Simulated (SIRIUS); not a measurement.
# TiSi (Cmmm) in SIRIUS: a series of runs, part 2 of 2

SIRIUS 7.10.0.

## 4. Single point, PBEsol

The input, sirius.json:

```json
{
  "control": {
    "processing_unit": "cpu",
    "verbosity": 2,
    "num_bands_to_print": 15,
    "print_forces": true,
    "print_stress": true
  },
  "parameters": {
    "electronic_structure_method": "pseudopotential",
    "xc_functionals": ["XC_GGA_X_PBE_SOL", "XC_GGA_C_PBE_SOL"],
    "gk_cutoff": 9.2,
    "pw_cutoff": 18.4,
    "ngridk": [7, 7, 5],
    "shiftk": [0, 0, 0],
    "smearing": "fermi_dirac",
    "smearing_width": 0.0018374661,
    "num_bands": 15,
    "num_mag_dims": 0,
    "num_dft_iter": 100,
    "energy_tol": 1e-08,
    "density_tol": 1e-06
  },
  "iterative_solver": {
    "type": "davidson",
    "min_tolerance": 1e-09,
    "tolerance_scale": [0.1, 0.25]
  },
  "mixer": {
    "type": "anderson",
    "beta": 0.7,
    "max_history": 8
  },
  "settings": {
    "tol_ne": 1e-10,
    "pseudo_grid_cutoff": 6.5
  },
  "unit_cell": {
    "lattice_vectors": [
      [3.432079013571, -4.001729394935, 0.0],
      [3.432079013571, 4.001729394935, 0.0],
      [0.0, 0.0, 7.188393456152]
    ],
    "atom_coordinate_units": "lattice",
    "atom_types": ["Ti", "Si"],
    "atom_files": {
      "Si": "Si.json",
      "Ti": "Ti.json"
    },
    "atoms": {
      "Ti": [
        [0.5, 0.5, 0.0]
      ],
      "Si": [
        [0.0, 0.0, 0.5]
      ]
    }
  }
}
```

Potentials or basis: PseudoDojo 0.4.1 PBE standard (scalar relativistic).

Run with:

```console
upf_to_json Si.upf
upf_to_json Ti.upf
OMP_NUM_THREADS=1 sirius.scf --input=sirius.json --output=out.json --task=0
```

What it wrote:

```text
[info] SIRIUS version : 7.10.0
[info] number of MPI ranks           : 1
[info] MPI grid                      : 1 1
[info] maximum number of OMP threads : 1
[fft] FFT context for density and potential
[fft] =====================================
[fft]   comm size                             : 1
[fft]   plane wave cutoff                     : 18.4
[fft]   grid size                             : 36 36 45   total : 58320
[fft]   grid limits                           : -17 18   -17 18   -22 22
[fft]   number of G-vectors within the cutoff : 10383
[fft]   local number of G-vectors             : 10383
[fft]   number of G-shells                    : 2880
[fft] FFT context for coarse grid
[fft] =====================================
[fft]   comm size                             : 1
[fft]   plane wave cutoff                     : 18.4
[fft]   grid size                             : 36 36 45   total : 58320
[fft]   grid limits                           : -17 18   -17 18   -22 22
[fft]   number of G-vectors within the cutoff : 10383
[fft]   local number of G-vectors             : 10383
[fft]   number of G-shells                    : 2880
[unit cell] lattice vectors
[unit cell]   a1 :       3.4320790136     -4.0017293949      0.0000000000
[unit cell]   a2 :       3.4320790136      4.0017293949      0.0000000000
[unit cell]   a3 :       0.0000000000      0.0000000000      7.1883934562
[unit cell] reciprocal lattice vectors
[unit cell]   b1 :       0.9153614008     -0.7850587442      0.0000000000
[unit cell]   b2 :       0.9153614008      0.7850587442     -0.0000000000
[unit cell]   b3 :      -0.0000000000      0.0000000000      0.8740736502
[unit cell] unit cell volume :       197.45440685 [a.u.^3]
[unit cell] 1/sqrt(omega)    :         0.07116502
[... 324 lines left out ...]
[find] --------------------------------------------------------------------------------
[find] valence_eval_sum               :      -4.71480299
[find] <rho|V^{XC}>                   :     -11.41515747
[find] <rho|E^{XC}>                   :     -10.25346654
[find] <mag|B^{XC}>                   :       0.00000000
[find] <rho|V^{H}>                    :      29.88299928
[find] one-electron contribution      :     -23.18264480 (Ha),     -46.36528959 (Ry)
[find] hartree contribution           :      14.94149964
[find] xc contribution                :     -10.25346654
[find] ewald contribution             :     -45.03767085
[find] PAW contribution               :       0.00000000
[find] smearing (-TS)                 :      -0.00025439
[find] SCF correction                 :       0.00001518
[find] Total energy                   :     -63.53226736 (Ha),    -127.06453473 (Ry)
[find] Free energy (E-TS)             :     -63.53252176 (Ha),    -127.06504351 (Ry)
[find] band gap (eV)                  :       0.00000000
[find] Efermi                         :       0.49026625
[find] iteration : 10, RMS : 3.950750413042e-07, energy difference : -3.276142024333e-09
[find] Hartree energy of density residual : 2.832544484714e-11
[find] bands are converged : true
[find] iterative solver converged : true
[find] converged after 11 SCF iterations!
[find] Charges and magnetic moments
[find] --------------------------------------------------------------------------------
[find] total charge          : 16.000000
[find] Energy
[find] --------------------------------------------------------------------------------
[find] valence_eval_sum               :      -4.71480299
[find] <rho|V^{XC}>                   :     -11.41515747
[find] <rho|E^{XC}>                   :     -10.25346654
[find] <mag|B^{XC}>                   :       0.00000000
[find] <rho|V^{H}>                    :      29.88299928
[find] one-electron contribution      :     -23.18264480 (Ha),     -46.36528959 (Ry)
[find] hartree contribution           :      14.94149964
[find] xc contribution                :     -10.25346654
[find] ewald contribution             :     -45.03767085
[find] PAW contribution               :       0.00000000
[find] smearing (-TS)                 :      -0.00025439
[find] SCF correction                 :       0.00001518
[find] Total energy                   :     -63.53226736 (Ha),    -127.06453473 (Ry)
[find] Free energy (E-TS)             :     -63.53252176 (Ha),    -127.06504351 (Ry)
[find] band gap (eV)                  :       0.00000000
[find] Efermi                         :       0.49026625
[ground_state] === stress tensor components [kbar] ===
[ground_state] === stress_kin ===
[ground_state] -25119.102795   -0.000000    0.000000
[ground_state]    -0.000000-25183.709473    0.000000
[ground_state]     0.000000    0.000000-24630.613399
[ground_state] === stress_har ===
[ground_state] -9544.149913   -0.000000    0.000000
[ground_state]    -0.000000-10035.936862    0.000000
[ground_state]     0.000000    0.000000-2682.978695
[ground_state] === stress_ewald ===
[ground_state] 19847.121696    0.000000    0.000000
[ground_state]     0.00000019676.819324    0.000000
[ground_state]     0.000000    0.00000027582.884858
[ground_state] === stress_vloc ===
[ground_state] 13481.434784    0.000000    0.000000
[ground_state]     0.00000014122.626404    0.000000
[ground_state]     0.000000    0.000000-1341.298649
[ground_state] === stress_xc ===
[ground_state]  1793.635732    0.000000    0.000000
[ground_state]     0.000000 1793.591955    0.000000
[ground_state]     0.000000    0.000000 1797.087436
[ground_state] === stress_core ===
[ground_state]  2786.397189    0.000000    0.000000
[ground_state]     0.000000 2779.523332    0.000000
[ground_state]     0.000000    0.000000 2789.789871
[ground_state] === stress_nonloc ===
[ground_state] -3218.156626   -0.000000    0.000000
[ground_state]    -0.000000-3096.139605    0.000000
[ground_state]     0.000000    0.000000-3479.637388
[ground_state] === stress_us_nl ===
[ground_state] -3218.156626   -0.000000    0.000000
[ground_state]    -0.000000-3096.139605    0.000000
[ground_state]     0.000000    0.000000-3479.637388
[ground_state] === stress_total ===
[ground_state]    27.180067   -0.000000    0.000000
[ground_state]    -0.000000   56.775076    0.000000
[ground_state]     0.000000    0.000000   35.234033
[ground_state] ==== total Forces in Ha/bohr =====
[ground_state] atom:    0, force:       0.0000000      0.0000000      0.0000000
[... 14 lines left out ...]
[ground_state] atom:    0, force:       0.0000000      0.0000000      0.0000000
[ground_state] atom:    1, force:       0.0000000      0.0000000      0.0000000
[~DFT_ground_state] local op. applied: 18662
[~DFT_ground_state] evp. work count: 5072.22
[~DFT_ground_state] number of iterative solver steps: 1591
```

Hardware: 1 thread of Arm Neoverse V2, shared host.

What came out:

- Free energy: -1728.8080 eV
- Pressure: -4.0 GPa
- Band gap on the k mesh: none (metal or under the smearing width)

Caveat: the potentials were made for another functional, which shifts forces and pressure.

## 5. Single point, RPBE

sirius.json, as its differences from that of step 4:

```diff
@@ -10,3 +10,3 @@
     "electronic_structure_method": "pseudopotential",
-    "xc_functionals": ["XC_GGA_X_PBE_SOL", "XC_GGA_C_PBE_SOL"],
+    "xc_functionals": ["XC_GGA_X_RPBE", "XC_GGA_C_PBE"],
     "gk_cutoff": 9.2,
```

Potentials or basis: PseudoDojo 0.4.1 PBE standard (scalar relativistic).

Run with:

```console
upf_to_json Si.upf
upf_to_json Ti.upf
OMP_NUM_THREADS=1 sirius.scf --input=sirius.json --output=out.json --task=0
```

What it wrote:

```text
[info] SIRIUS version : 7.10.0
[info] number of MPI ranks           : 1
[info] MPI grid                      : 1 1
[info] maximum number of OMP threads : 1
[fft] FFT context for density and potential
[fft] =====================================
[fft]   comm size                             : 1
[fft]   plane wave cutoff                     : 18.4
[fft]   grid size                             : 36 36 45   total : 58320
[fft]   grid limits                           : -17 18   -17 18   -22 22
[fft]   number of G-vectors within the cutoff : 10383
[fft]   local number of G-vectors             : 10383
[fft]   number of G-shells                    : 2880
[fft] FFT context for coarse grid
[fft] =====================================
[fft]   comm size                             : 1
[fft]   plane wave cutoff                     : 18.4
[fft]   grid size                             : 36 36 45   total : 58320
[fft]   grid limits                           : -17 18   -17 18   -22 22
[fft]   number of G-vectors within the cutoff : 10383
[fft]   local number of G-vectors             : 10383
[... 362 lines left out ...]
[find] --------------------------------------------------------------------------------
[find] valence_eval_sum               :      -4.69683533
[find] <rho|V^{XC}>                   :     -11.49572813
[find] <rho|E^{XC}>                   :     -10.39235564
[find] <mag|B^{XC}>                   :       0.00000000
[find] <rho|V^{H}>                    :      30.03463424
[find] one-electron contribution      :     -23.23574143 (Ha),     -46.47148286 (Ry)
[find] hartree contribution           :      15.01731712
[find] xc contribution                :     -10.39235564
[find] ewald contribution             :     -45.03767085
[find] PAW contribution               :       0.00000000
[find] smearing (-TS)                 :      -0.00023200
[find] SCF correction                 :      -0.00000022
[find] Total energy                   :     -63.64845102 (Ha),    -127.29690204 (Ry)
[find] Free energy (E-TS)             :     -63.64868302 (Ha),    -127.29736604 (Ry)
[find] band gap (eV)                  :       0.00000000
[find] Efermi                         :       0.49476618
[ground_state] === stress tensor components [kbar] ===
[ground_state] === stress_kin ===
[ground_state] -25278.385405   -0.000000    0.000000
[ground_state]    -0.000000-25336.084357    0.000000
[ground_state]     0.000000    0.000000-24762.487060
[ground_state] === stress_har ===
[ground_state] -9576.313851   -0.000000    0.000000
[ground_state]    -0.000000-10059.018504    0.000000
[ground_state]     0.000000    0.000000-2740.702334
[ground_state] === stress_ewald ===
[ground_state] 19847.121696    0.000000    0.000000
[ground_state]     0.00000019676.819324    0.000000
[ground_state]     0.000000    0.00000027582.884858
[ground_state] === stress_vloc ===
[ground_state] 13502.480960    0.000000    0.000000
[ground_state]     0.00000014128.344495    0.000000
[ground_state]     0.000000    0.000000-1306.178168
[ground_state] === stress_xc ===
[ground_state]  1843.509800    0.000000    0.000000
[ground_state]     0.000000 1844.612574    0.000000
[ground_state]     0.000000    0.000000 1851.137909
[ground_state] === stress_core ===
[ground_state]  2812.413070    0.000000    0.000000
[ground_state]     0.000000 2804.768094    0.000000
[ground_state]     0.000000    0.000000 2816.466639
[ground_state] === stress_nonloc ===
[ground_state] -3185.755980   -0.000000    0.000000
[ground_state]    -0.000000-3062.309659    0.000000
[ground_state]     0.000000    0.000000-3465.985955
[ground_state] === stress_us_nl ===
[ground_state] -3185.755980   -0.000000    0.000000
[ground_state]    -0.000000-3062.309659    0.000000
[ground_state]     0.000000    0.000000-3465.985955
[ground_state] === stress_total ===
[ground_state]   -34.929709   -0.000000    0.000000
[ground_state]    -0.000000   -2.868034    0.000000
[ground_state]     0.000000    0.000000  -24.864112
[ground_state] ==== total Forces in Ha/bohr =====
[ground_state] atom:    0, force:       0.0000000      0.0000000      0.0000000
[... 14 lines left out ...]
[ground_state] atom:    0, force:       0.0000000      0.0000000      0.0000000
[ground_state] atom:    1, force:       0.0000000      0.0000000      0.0000000
[~DFT_ground_state] local op. applied: 18448
[~DFT_ground_state] evp. work count: 5040.59
[~DFT_ground_state] number of iterative solver steps: 1570
```

Results:

```
Free energy            : -1731.9689 eV
Pressure               : 2.1 GPa
Band gap on the k mesh : none (metal or under the smearing width)
```

Caveat: the potentials were made for another functional, which shifts forces and pressure.

## 6. Summary

| level | gap on the mesh (eV) | pressure (GPa) |
| --- | --- | --- |
| LDA | none | -6.3 |
| PBE | none | -0.1 |
| PBEsol | none | -4.0 |
| RPBE | none | 2.1 |

Alike in all rows: task single point; potentials or basis PseudoDojo 0.4.1 PBE standard (scalar relativistic); no spin polarisation; cell as given; k mesh 7 × 7 × 5; cutoff (eV) 1152; smearing fermi-dirac 0.05 eV.

Every run on the cell as given and a fine mesh finds a metal. The pressure there spans -6.3 GPa (LDA) to 2.1 GPa (RPBE); a positive pressure means that this level wants a larger cell, a negative one a smaller.

Caveats: the potentials were made for another functional, which shifts forces and pressure (some runs).

Total energies depend on the potentials used, so only differences within one code and one set of settings carry meaning.
